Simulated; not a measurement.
TlS: the effect of screening

Crystal: TlS.

```
Tl S
1.0
     3.59564    0.00000    0.00000
     0.00000    3.59564    0.00000
     0.00000    0.00000    3.59564
Tl S
1 1
Direct
  0.50000 0.50000 0.50000
  0.00000 0.00000 0.00000
```

The cell comes from a database or a generator and needn't be the stable form of this composition.

Alike in all runs:

| Property | Result |
| --- | --- |
| Program | unnamed code |
| Task | single point |
| Functional | HSE06 form with a typed share of exact exchange |
| Potentials or basis | built-in PAW |
| Cutoff | 420 eV (not typed: the program's choice for these potentials) |
| k mesh | 4 × 4 × 4 |
| Occupations | fermi-dirac, width 0.05 eV |
| Spin | no spin polarisation |
| Screening (1/Å) | 0.6 |
| Share of exact exchange | 0.25 |

One run gave: pressure 0.6 GPa. Which screening did it use?
A. 0.15
B. 0.6
C. 0.3
D. 0.4
E. 0.1

B.

```tsv
screening	pressure (GPa)
0.1	-1.6
0.15	-1.4
0.2	-1.0
0.3	-0.4
0.4	0.0
0.6	0.6
```

Caveats: all runs use coarse meshes; the PAW data sets come from PBE, with cores solved anew for the run's functional, which leaves a small shift of forces and pressure; the thresholds are loose for stress.

Cost: 6 timed runs behind this (inputs of 2 atoms) needed 6.7 to 19 s of wall time each (median 6.7 s), on 2 threads of Arm Neoverse V2. Launch command: `dft run input.yaml --threads 2 --pin off --max-ram 5632MiB --backend cpu --events-out ev --progress --plain --runs-dir out`. The hosts were shared, and the program was a development build.
